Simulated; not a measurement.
## Al2O3: the effect of functional

Crystal: Al2O3.

```
CELL_PARAMETERS angstrom
1.50084 0.86651 5.76671
-1.50084 0.86651 5.76671
0.00000 -1.73302 5.76671
ATOMIC_POSITIONS crystal
Al 0.30674 0.30674 0.30674
Al 0.80706 0.80706 0.80706
O 0.19349 0.19349 0.19349
O 0.41788 0.41788 0.41788
O 0.97183 0.97183 0.97183
```

Measurements of this composition are mostly on another form, of space group No. 167.

Alike in all runs:

```yaml
Program: an electronic-structure code
Task: band structure
Potentials_or_basis: all-electron LAPW, scalar-relativistic
Basis_error_allowed: 0.002 eV/atom
k_mesh: 10 × 10 × 10
Occupations: fermi-dirac, width 0.05 eV
Spin: no spin polarisation
```

| functional | cutoff | gap on the mesh (eV) | pressure (GPa) | largest force (eV/Å) |
| --- | --- | --- | --- | --- |
| PBEsol | 439 eV (chosen from the basis error) | 4.19 | 2.6 | 0.06 |
| LDA | 439 eV (chosen from the basis error) | ? | ? | ? |
| r2SCAN | 440 eV (chosen from the basis error) | 5.10 | 0.8 | 0.02 |

What does the run with functional LDA give?

gap on the mesh 4.22 eV; pressure -3.6 GPa; largest force 0.02 eV/Å.

Wall times with 5 atoms in the input: PBEsol band structure, 17 s; r2SCAN band structure, 19 s; LDA band structure, 20 s. They ran on 4 threads of Intel Xeon 6975P-C (Granite Rapids). Each time covers all that its run computed. The hosts were shared with other jobs. The program was a development build.
